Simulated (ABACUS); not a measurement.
# HgTe (Fm-3m) in ABACUS: notebook

The runs below take HgTe through equation of state, with PBE.

Program: ABACUS 3.10.1. These are calculated values, not measurements. Logs are shortened: lines on timing, memory, paths and dates and some standing lists are left out, and cuts for length are marked.

## Step 1: The structure

It takes space group Fm-3m (No. 225, cubic). The conventional cell has a = 6.360 Å, b = 6.360 Å, c = 6.360 Å, α = 90.00°, β = 90.00°, γ = 90.00°. Around Hg (site symmetry m-3m) lie 6 Te at 3.18 Å. Te (site symmetry m-3m) has 6 Hg at 3.18 Å as nearest neighbours.

Measurements of this composition are mostly on another form, of space group No. 216.

## Step 2: Equation of state, PBE, 30.23 Å³/atom (volume scaled by 0.94)

Input file INPUT:

```
INPUT_PARAMETERS
suffix              HgTe
calculation         scf
basis_type          lcao
pseudo_dir          ./
orbital_dir         ./
symmetry            1
dft_functional      pbe
ecutwfc             100
pseudo_rcut         10
nspin               1
nbands              19
ks_solver           genelpa
smearing_method     fd
smearing_sigma      0.00367493
scf_thr             1e-07
scf_nmax            100
mixing_type         broyden
mixing_beta         0.7
cal_force           1
cal_stress          1
out_mul             1
```

Input file STRU:

```
ATOMIC_SPECIES
Hg 200.5920 Hg.upf
Te 127.6000 Te.upf

NUMERICAL_ORBITAL
Hg_confined-atom_7au_2s1p1d.orb
Te_confined-atom_8au_1s1p1d.orb

LATTICE_CONSTANT
1.8897261246

LATTICE_VECTORS
0.0000000000 3.1150838257 3.1150838257
3.1150838257 0.0000000000 3.1150838257
3.1150838257 3.1150838257 0.0000000000

ATOMIC_POSITIONS
Direct

Hg
0.0
1
0.0000000000 0.0000000000 0.0000000000 1 1 1

Te
0.0
1
0.5000000000 0.5000000000 0.5000000000 1 1 1
```

Input file KPT:

```
K_POINTS
0
Gamma
7 7 7 0 0 0
```

Potentials or basis: PseudoDojo NC SR 0.4.1 PBE standard, SZ LCAO (the cutoffs set its grid).

The run is started by

```console
> OMP_NUM_THREADS=1 mpirun -np 4 abacus > log
```

running log:

```text
ABACUS v3.10.1

               Atomic-orbital Based Ab-initio Computation at UStc

 ------------------------------------------------------------------------------------

 READING GENERAL INFORMATION
                           global_out_dir = OUT.HgTe/
                           global_in_card = INPUT
                               pseudo_dir = ./
[... 8 lines left out ...]

 READING ATOM TYPE 1
                               atom label = Hg
                      L=0, number of zeta = 2
                      L=1, number of zeta = 1
                      L=2, number of zeta = 1
             number of atom for this type = 1

 READING ATOM TYPE 2
                               atom label = Te
                      L=0, number of zeta = 1
                      L=1, number of zeta = 1
                      L=2, number of zeta = 1
             number of atom for this type = 1

                        TOTAL ATOM NUMBER = 2
DIRECT COORDINATES
    atom                   x                   y                   z     mag                  vx                  vy                  vz
taud_Hg1            0.0000000000        0.0000000000        0.0000000000  0.0000        0.0000000000        0.0000000000        0.0000000000
taud_Te1            0.5000000000        0.5000000000        0.5000000000  0.0000        0.0000000000        0.0000000000        0.0000000000

                          Volume (Bohr^3) = 407.977
                             Volume (A^3) = 60.4559

 Lattice vectors: (Cartesian coordinate: in unit of a_0)
                   +0            +3.11508            +3.11508
             +3.11508                  +0            +3.11508
             +3.11508            +3.11508                  +0
 Reciprocal vectors: (Cartesian coordinate: in unit of 2 pi/a_0)
            -0.160509           +0.160509           +0.160509
            +0.160509           -0.160509           +0.160509
            +0.160509           +0.160509           -0.160509
 The esolver type has been set to : ksdft_lcao

                PAO radial cut off (Bohr) = 10

 Read in pseudopotential file is Hg.upf
                     pseudopotential type = NC
          exchange-correlation functional = PBE
                 nonlocal core correction = 1
                        valence electrons = 20
                                     lmax = 3
                           number of zeta = 4
                     number of projectors = 7
                           L of projector = 0
                           L of projector = 0
                           L of projector = 1
                           L of projector = 1
                           L of projector = 2
                           L of projector = 2
                           L of projector = 3
                PAO radial cut off (Bohr) = 10

 Read in pseudopotential file is Te.upf
                     pseudopotential type = NC
          exchange-correlation functional = PBE
                 nonlocal core correction = 1
                        valence electrons = 16
                                     lmax = 2
                           number of zeta = 3
[... 5 lines left out ...]
                           L of projector = 2
                           L of projector = 2
     initial pseudo atomic orbital number = 19

 SETUP THE ELECTRONS NUMBER
            electron number of element Hg = 20
      total electron number of element Hg = 20
            electron number of element Te = 16
      total electron number of element Te = 16
            AUTOSET number of electrons:  = 36
                           occupied bands = 18
                                   NLOCAL = 19
                                   NBANDS = 19
                                   NBANDS = 19
                                   NLOCAL = 19

%%%%%%%%%%%%%%%%%%%%%%%%%%%%%%%%%%%%%%%%%%%%%%%%%%%%%%%%%%%%%%%%%%%%%%%%%%%%%%%%%%%%%%%%%%%%%%%%%%%%%%%%%%
 Warning: the number of valence electrons in pseudopotential > 12 for Hg: [Xe] 4f14 5d10 6s2
 Warning: the number of valence electrons in pseudopotential > 6 for Te: [Kr] 4d10 5s2 5p4
 Pseudopotentials with additional electrons can yield (more) accurate outcomes, but may be less efficient.
 If you're confident that your chosen pseudopotential is appropriate, you can safely ignore this warning.
%%%%%%%%%%%%%%%%%%%%%%%%%%%%%%%%%%%%%%%%%%%%%%%%%%%%%%%%%%%%%%%%%%%%%%%%%%%%%%%%%%%%%%%%%%%%%%%%%%%%%%%%%%

 SETUP THE PLANE WAVE BASIS
 energy cutoff for charge/potential (unit:Ry) = 400
            fft grid for charge/potential = [ 54, 54, 54 ]
                        fft grid division = [ 2, 2, 2 ]
        big fft grid for charge/potential = [ 27, 27, 27 ]
                                     nbxx = 5103
                                     nrxx = 40824

 SETUP PLANE WAVES FOR CHARGE/POTENTIAL
                    number of plane waves = 55345
                         number of sticks = 1915

 PARALLEL PW FOR CHARGE/POTENTIAL
[... 40 lines left out ...]
Original cell was already a primitive cell.
                        ROTATION MATRICES = 48
[... 6 lines left out ...]
                                    nspin = 1
                   Input type of k points = Monkhorst-Pack(Gamma)
                                   nkstot = 343
                       right hand lattice = 1
(for reciprocal lattice: )
[... 8 lines left out ...]
                       right hand lattice = 1
                        ROTATION MATRICES = 48
                               nkstot_ibz = 20
K-POINTS REDUCTION ACCORDING TO SYMMETRY
     IBZ    DIRECT_X    DIRECT_Y    DIRECT_Z  WEIGHT  ibz2bz
       1  0.00000000  0.00000000  0.00000000  0.0029       0
       2  0.14285714  0.14285714  0.14285714  0.0233       1
       3  0.28571429  0.28571429  0.28571429  0.0233       2
       4  0.42857143  0.42857143  0.42857143  0.0233       3
       5  0.14285714  0.14285714  0.00000000  0.0175       8
       6  0.28571429  0.14285714  0.28571429  0.0700       9
[... 12 lines left out ...]
      19 -0.42857143  0.42857143  0.14285714  0.0700      74
      20 -0.28571429  0.42857143  0.28571429  0.0700      75

                               nkstot now = 20
[... K-POINTS DIRECT COORDINATES: 20 rows ...]

           k-point number in this process = 20
       minimum distributed K point number = 20
[... stars of the k points ...]

[... K-POINTS CARTESIAN COORDINATES: 20 rows ...]

[... K-POINTS DIRECT COORDINATES: 20 rows ...]

 SETUP PLANE WAVES FOR WAVE FUNCTIONS
     energy cutoff for wavefunc (unit:Ry) = 100
              fft grid for wave functions = [ 54, 54, 54 ]
                    number of plane waves = 8609
                         number of sticks = 559

 PARALLEL PW FOR WAVE FUNCTIONS
     PROC   COLUMNS(POT)             PW
        1            139           2152
        2            140           2152
        3            140           2153
        4            140           2152
 --------------- sum -------------------
        4            559           8609

 SET NONLOCAL PSEUDOPOTENTIAL PROJECTORS
 SET NONLOCAL PSEUDOPOTENTIAL PROJECTORS
 max number of nonlocal projetors among all species is 7

 -------------------------------------------
 SELF-CONSISTENT
 -------------------------------------------

 SETUP SEARCHING RADIUS FOR PROGRAM TO SEARCH ADJACENT ATOMS
                  longest orb rcut (Bohr) = 8
   longest nonlocal projector rcut (Bohr) = 2.3
                     search radius (Bohr) = 20.6
              searching radius is (Bohr)) = 20.6
         searching radius unit is (Bohr)) = 1.89
                         PeriodicBoundary = 1
                        Radius(unit:lat0) = 10.9
                                   glayer = [ 5, 5, 5 ]
                             glayer_minus = [ 4, 4, 4 ]

Find the coordinate range of the input atom(unit:lat0).
                                  min_tau = [ -24.9, -24.9, -24.9 ]
                                  max_tau = [ 28, 28, 28 ]
                                BoxNumber = [ 9, 9, 9 ]

 SETUP EXTENDED REAL SPACE GRID FOR GRID INTEGRATION
                          real space grid = [ 54, 54, 54 ]
                 big cell numbers in grid = [ 27, 27, 27 ]
             meshcell numbers in big cell = [ 2, 2, 2 ]
                        extended fft grid = [ 32, 32, 32 ]
                dimension of extened grid = [ 92, 92, 92 ]
                            UnitCellTotal = 125
              Atom number in sub-FFT-grid = 2
    Local orbitals number in sub-FFT-grid = 19
                                ParaV.nnr = 4650
                                 init_chg = atomic

 LCAO ALGORITHM --------------- ION=   1  ELEC=   1--------------------------------

 Density error is 0.0390578033794
----------------------------------------------------------
     Energy           Rydberg                 eV
----------------------------------------------------------
 E_KohnSham     -542.7886406892      -7385.0183230480
 E_Harris       -543.1441817230      -7389.8557069805
 E_Fermi        0.7587439261         10.3232407173
----------------------------------------------------------
[... 69 lines left out ...]
 Density error is 3.24142295989e-08
----------------------------------------------------------
     Energy           Rydberg                 eV
----------------------------------------------------------
 E_KohnSham     -542.8015509704      -7385.1939764345
 E_KS(sigma->0) -542.8011472136      -7385.1884830415
 E_Harris       -542.8015516137      -7385.1939851879
 E_band         -50.2583646629       -683.8001315773
 E_one_elec     -267.5130060171      -3639.7011709409
 E_Hartree      144.0504010731       1959.9062537789
 E_xc           -104.6349338004      -1423.6313095381
 E_Ewald        -314.7032047123      -4281.7567629484
 E_entropy(-TS) -0.0008075136        -0.0109867861
 E_descf        0.0000000000         0.0000000000
 E_exx          0.0000000000         0.0000000000
 E_Fermi        0.8166408929         11.1109693635
----------------------------------------------------------

 charge density convergence is achieved
 final etot is -7385.1939764 eV
 EFERMI = 11.110969363 eV

 STATE ENERGY(eV) AND OCCUPATIONS    NSPIN == 1
 1/20 kpoint (Cartesian) = 0.0000 0.0000 0.0000 (1711 pws)
       1       -104.955     0.00583090
       2       -53.2749     0.00583090
       3       -53.2749     0.00583090
       4       -53.2749     0.00583090
       5       -24.0444     0.00583090
       6       -24.0444     0.00583090
[... 104 lines left out ...]
       6       -24.0440       0.139942
[... 11 lines left out ...]
      18        10.5601       0.139939
      19        12.7183    1.53095e-15

[... levels at 14 further k points ...]

 correction force for each atom along direction 1 is 1.07676e-14
 correction force for each atom along direction 2 is 4.51313e-14
 correction force for each atom along direction 3 is 4.49694e-14
------------------------------------------------------------------------------------------
 TOTAL-FORCE (eV/Angstrom)
------------------------------------------------------------------------------------------
                       Hg1         0.0000000000         0.0000000000         0.0000000000
                       Te1         0.0000000000         0.0000000000         0.0000000000
------------------------------------------------------------------------------------------

----------------------------------------------------------------
 TOTAL-STRESS (KBAR)
----------------------------------------------------------------
        56.1442540471         0.0000000000         0.0000000000
         0.0000000000        56.1442540471         0.0000000000
         0.0000000000         0.0000000000        56.1442540471
----------------------------------------------------------------
 TOTAL-PRESSURE: 56.144254 KBAR

 --------------------------------------------
 !FINAL_ETOT_IS -7385.1939764345224830 eV
 --------------------------------------------
```

It took 3 s on 4 MPI ranks of AMD EPYC 7B13 (Zen 3), shared host; peak memory 0.44 GiB.

The run converged, but some of its settings lie outside the range that counts as converged, so its numbers aren't taken as properties of the crystal.

Results:

```
Free energy            : -7385.1940 eV
Pressure               : 5.6 GPa
Band gap on the k mesh : none (metal or under the smearing width)
Mulliken charges       : Hg +0.57; Te -0.57 e
```

Caveat: the atomic orbitals were generated for these runs and aren't a published set; Mulliken charges move with the basis; the basis of atomic orbitals isn't converged, which shifts pressures, moduli and gaps.

## Step 3: Equation of state, PBE, 30.87 Å³/atom (volume scaled by 0.96)

INPUT is that of step 2.

Edit STRU of step 2 so:

```diff
@@ -12,5 +12,5 @@
 LATTICE_VECTORS
-0.0000000000 3.1150838257 3.1150838257
-3.1150838257 0.0000000000 3.1150838257
-3.1150838257 3.1150838257 0.0000000000
+0.0000000000 3.1370217585 3.1370217585
+3.1370217585 0.0000000000 3.1370217585
+3.1370217585 3.1370217585 0.0000000000
```

KPT is that of step 2.

Potentials or basis: PseudoDojo NC SR 0.4.1 PBE standard, SZ LCAO (the cutoffs set its grid).

The run is started by

```console
> OMP_NUM_THREADS=1 mpirun -np 4 abacus > log
```

Wall time 2.9 s (4 MPI ranks of AMD EPYC 7B13 (Zen 3), shared host); peak memory 0.44 GiB.

These settings aren't checked as converged: the numbers below hold their error.

What came out:

```yaml
Free_energy: -7385.2345 eV
Pressure: 4.5 GPa
Band_gap_on_the_k_mesh: none (metal or under the smearing width)
Mulliken_charges: Hg +0.56; Te -0.56 e
```

Caveat: the atomic orbitals were generated for these runs and aren't a published set; Mulliken charges move with the basis; the basis of atomic orbitals isn't converged, which shifts pressures, moduli and gaps.

## Step 4: Equation of state, PBE, 31.51 Å³/atom (volume scaled by 0.98)

INPUT is that of step 3.

Edit STRU of step 3 so:

```diff
@@ -12,5 +12,5 @@
 LATTICE_VECTORS
-0.0000000000 3.1370217585 3.1370217585
-3.1370217585 0.0000000000 3.1370217585
-3.1370217585 3.1370217585 0.0000000000
+0.0000000000 3.1586570750 3.1586570750
+3.1586570750 0.0000000000 3.1586570750
+3.1586570750 3.1586570750 0.0000000000
```

KPT is that of step 3.

The run is started by

```console
> OMP_NUM_THREADS=1 mpirun -np 4 abacus > log
```

It took 2.8 s on 4 MPI ranks of AMD EPYC 7B13 (Zen 3), shared host; peak memory 0.44 GiB.

The run converged, but some of its settings lie outside the range that counts as converged, so its numbers aren't taken as properties of the crystal.

What came out:

```yaml
Free_energy: -7385.2667 eV
Pressure: 3.5 GPa
Band_gap_on_the_k_mesh: none (metal or under the smearing width)
Mulliken_charges: Hg +0.55; Te -0.55 e
```

Caveat: the atomic orbitals were generated for these runs and aren't a published set; Mulliken charges move with the basis; the basis of atomic orbitals isn't converged, which shifts pressures, moduli and gaps.

## Step 5: Equation of state, PBE, 32.16 Å³/atom

INPUT is that of step 4.

Edit STRU of step 4 so:

```diff
@@ -12,5 +12,5 @@
 LATTICE_VECTORS
-0.0000000000 3.1586570750 3.1586570750
-3.1586570750 0.0000000000 3.1586570750
-3.1586570750 3.1586570750 0.0000000000
+0.0000000000 3.1800000000 3.1800000000
+3.1800000000 0.0000000000 3.1800000000
+3.1800000000 3.1800000000 0.0000000000
```

KPT is that of step 4.

The run is started by

```console
> OMP_NUM_THREADS=1 mpirun -np 4 abacus > log
```

It took 2.8 s on 4 MPI ranks of AMD EPYC 7B13 (Zen 3), shared host; peak memory 0.44 GiB.

The run converged, but some of its settings lie outside the range that counts as converged, so its numbers aren't taken as properties of the crystal.

What came out:

```yaml
Free_energy: -7385.2917 eV
Pressure: 2.7 GPa
Band_gap_on_the_k_mesh: none (metal or under the smearing width)
Mulliken_charges: Hg +0.55; Te -0.55 e
```

Caveat: the atomic orbitals were generated for these runs and aren't a published set; Mulliken charges move with the basis; the basis of atomic orbitals isn't converged, which shifts pressures, moduli and gaps.

## Step 6: Equation of state, PBE, 32.80 Å³/atom (volume scaled by 1.02)

INPUT is that of step 5.

Edit STRU of step 5 so:

```diff
@@ -12,5 +12,5 @@
 LATTICE_VECTORS
-0.0000000000 3.1800000000 3.1800000000
-3.1800000000 0.0000000000 3.1800000000
-3.1800000000 3.1800000000 0.0000000000
+0.0000000000 3.2010602164 3.2010602164
+3.2010602164 0.0000000000 3.2010602164
+3.2010602164 3.2010602164 0.0000000000
```

KPT is that of step 5.

Potentials or basis: PseudoDojo NC SR 0.4.1 PBE standard, SZ LCAO (the cutoffs set its grid).

The run is started by

```console
> OMP_NUM_THREADS=1 mpirun -np 4 abacus > log
```

Wall time 2.7 s (4 MPI ranks of AMD EPYC 7B13 (Zen 3), shared host); peak memory 0.44 GiB.

The run converged, but some of its settings lie outside the range that counts as converged, so its numbers aren't taken as properties of the crystal.

What came out:

```yaml
Free_energy: -7385.3100 eV
Pressure: 1.9 GPa
Band_gap_on_the_k_mesh: none (metal or under the smearing width)
Mulliken_charges: Hg +0.54; Te -0.54 e
```

Caveat: the atomic orbitals were generated for these runs and aren't a published set; Mulliken charges move with the basis; the basis of atomic orbitals isn't converged, which shifts pressures, moduli and gaps.

## Step 7: Equation of state, PBE, 33.44 Å³/atom (volume scaled by 1.04)

INPUT is that of step 6.

Edit STRU of step 6 so:

```diff
@@ -12,5 +12,5 @@
 LATTICE_VECTORS
-0.0000000000 3.2010602164 3.2010602164
-3.2010602164 0.0000000000 3.2010602164
-3.2010602164 3.2010602164 0.0000000000
+0.0000000000 3.2218469041 3.2218469041
+3.2218469041 0.0000000000 3.2218469041
+3.2218469041 3.2218469041 0.0000000000
```

KPT is that of step 6.

The run is started by

```console
> OMP_NUM_THREADS=1 mpirun -np 4 abacus > log
```

It took 2.7 s on 4 MPI ranks of AMD EPYC 7B13 (Zen 3), shared host; peak memory 0.44 GiB.

These settings aren't checked as converged: the numbers below hold their error.

Results:

- Free energy: -7385.3232 eV
- Pressure: 1.3 GPa
- Band gap on the k mesh: none (metal or under the smearing width)
- Mulliken charges: Hg +0.53; Te -0.53 e

Caveat: the atomic orbitals were generated for these runs and aren't a published set; Mulliken charges move with the basis; the basis of atomic orbitals isn't converged, which shifts pressures, moduli and gaps.

## Step 8: Equation of state, PBE, 34.09 Å³/atom (volume scaled by 1.06)

INPUT is that of step 7.

Edit STRU of step 7 so:

```diff
@@ -12,5 +12,5 @@
 LATTICE_VECTORS
-0.0000000000 3.2218469041 3.2218469041
-3.2218469041 0.0000000000 3.2218469041
-3.2218469041 3.2218469041 0.0000000000
+0.0000000000 3.2423687753 3.2423687753
+3.2423687753 0.0000000000 3.2423687753
+3.2423687753 3.2423687753 0.0000000000
```

KPT is that of step 7.

The run is started by

```console
> OMP_NUM_THREADS=1 mpirun -np 4 abacus > log
```

Run time: 2.7 s. Hardware: 4 MPI ranks of AMD EPYC 7B13 (Zen 3), shared host; peak memory 0.44 GiB.

These settings aren't checked as converged: the numbers below hold their error.

Results:

| Item | Value |
| --- | --- |
| Free energy | -7385.3309 eV |
| Pressure | 0.7 GPa |
| Band gap on the k mesh | none (metal or under the smearing width) |
| Mulliken charges | Hg +0.52; Te -0.52 e |

Caveat: the atomic orbitals were generated for these runs and aren't a published set; Mulliken charges move with the basis; the basis of atomic orbitals isn't converged, which shifts pressures, moduli and gaps.

## Step 9: Equation of state, PBE

Potentials or basis: PseudoDojo NC SR 0.4.1 PBE standard, SZ LCAO (the cutoffs set its grid).

This step only gathers the single runs of the series.

The run converged, but some of its settings lie outside the range that counts as converged, so its numbers aren't taken as properties of the crystal.

What came out:

```
Equilibrium volume : 35.00 Å³/atom (rough: see the caveat)
Bulk modulus       : 25 GPa (rough)
```

Caveat: the atomic orbitals were generated for these runs and aren't a published set; the minimum lies near or beyond the end of the volumes run; the basis of atomic orbitals isn't converged, which shifts pressures, moduli and gaps.
